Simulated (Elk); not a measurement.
# LuN in Elk: tuning mixer

Input of the first run (mixer Broyden); the others differ in this setting and in those tied to it:

File elk.in:

```
tasks
  0

xctype
  20

rgkmax
  8.0

gmaxvr
  14.0

lmaxapw
  9

lmaxo
  8

nrmtscf
  1.5

nempty
  8

epspot
  1e-06

epsengy
  1e-05

maxscl
  80

stype
  3

swidth
  0.001837466

mixtype
  3

tforce
  .true.

sppath
  './'

avec
  0.00000000000 4.50321735498 4.50321735498
  4.50321735498 0.00000000000 4.50321735498
  4.50321735498 4.50321735498 0.00000000000

atoms
  2
  'Lu.in'
  1
  0.0000000000 0.0000000000 0.0000000000   0.000 0.000 0.000
  'N.in'
  1
  0.5000000000 0.5000000000 0.5000000000   0.000 0.000 0.000

ngridk
  10 10 10
```

Contents of Lu.in:

```
 'Lu'                                       : spsymb
 'lutetium'                                 : spname
  -71.0000                                  : spzn
   318945.3298                              : spmass
  0.237356E-06    2.6200    57.8887    700    : rminsp, rmt, rmaxsp, nrmt
  21                                        : nstsp
   1   0   1   2.00000  T                   : nsp, lsp, ksp, occsp, spcore
   2   0   1   2.00000  T
   2   1   1   2.00000  T
   2   1   2   4.00000  T
   3   0   1   2.00000  T
   3   1   1   2.00000  T
   3   1   2   4.00000  T
   3   2   2   4.00000  T
   3   2   3   6.00000  T
   4   0   1   2.00000  T
   4   1   1   2.00000  T
   4   1   2   4.00000  T
   4   2   2   4.00000  T
   4   2   3   6.00000  T
   4   3   3   6.00000  F
   4   3   4   8.00000  F
   5   0   1   2.00000  F
   5   1   1   2.00000  F
   5   1   2   4.00000  F
   5   2   2   1.00000  F
   6   0   1   2.00000  F
   1                                        : apword
    0.1500   0  F                           : apwe0, apwdm, apwve
   0                                        : nlx
   7                                        : nlorb
   0   2                                    : lorbl, lorbord
    0.1500   0  F                           : lorbe0, lorbdm, lorbve
    0.1500   1  F
   1   2                                    : lorbl, lorbord
    0.1500   0  F                           : lorbe0, lorbdm, lorbve
    0.1500   1  F
   2   2                                    : lorbl, lorbord
    0.1500   0  F                           : lorbe0, lorbdm, lorbve
    0.1500   1  F
   3   2                                    : lorbl, lorbord
    0.1500   0  F                           : lorbe0, lorbdm, lorbve
    0.1500   1  F
   3   2                                    : lorbl, lorbord
    0.1500   0  F                           : lorbe0, lorbdm, lorbve
   -0.3291   0  T
   0   2                                    : lorbl, lorbord
    0.1500   0  F                           : lorbe0, lorbdm, lorbve
   -2.2383   0  T
   1   2                                    : lorbl, lorbord
    0.1500   0  F                           : lorbe0, lorbdm, lorbve
   -1.0908   0  T
```

N.in

```
 'N'                                        : spsymb
 'nitrogen'                                 : spname
  -7.00000                                  : spzn
   25532.65216                              : spmass
  0.755929E-06    1.6800    34.9411    300    : rminsp, rmt, rmaxsp, nrmt
   4                                        : nstsp
   1   0   1   2.00000  T                   : nsp, lsp, ksp, occsp, spcore
   2   0   1   2.00000  F
   2   1   1   1.00000  F
   2   1   2   2.00000  F
   1                                        : apword
    0.1500   0  F                           : apwe0, apwdm, apwve
   0                                        : nlx
   3                                        : nlorb
   0   2                                    : lorbl, lorbord
    0.1500   0  F                           : lorbe0, lorbdm, lorbve
    0.1500   1  F
   1   2                                    : lorbl, lorbord
    0.1500   0  F                           : lorbe0, lorbdm, lorbve
    0.1500   1  F
   0   2                                    : lorbl, lorbord
    0.1500   0  F                           : lorbe0, lorbdm, lorbve
   -0.6770   0  T
```

Potentials or basis: APW+lo.

Launch:

```sh
$ OMP_NUM_THREADS=16 elk
```

Hardware: 16 threads of Arm Neoverse N1.

| mixer | energy less the last converged row (meV/atom) | SCF cycles | wall time (s) | peak memory (GiB) |
| --- | --- | --- | --- | --- |
| Broyden | -0.01 | 20 | 8.3 | 0.23 |
| Broyden, history 3 | -0.03 | 20 | 8.3 | 0.23 |
| Broyden, history 10 | 0.00 | 20 | 8.4 | 0.24 |
| adaptive linear | 0.11 | 28 | 11 | 0.23 |
| adaptive linear, beta0 0.2 | -0.08 | 25 | 10 | 0.23 |
| linear 0.1 | not converged | - | - | - |
| linear 0.3 | -0.03 | 42 | 17 | 0.22 |
| Broyden on the density | 0.00 | 26 | 11 | 0.23 |

Fastest here: Broyden (8.3 s), level within noise with Broyden, history 3, Broyden, history 10; slowest of those that converged: linear 0.3 (17 s). These are single runs, one after another on one machine, so differences under about a fifth mean little.

 The run has no spin-orbit coupling, so splittings on Lu are missing.
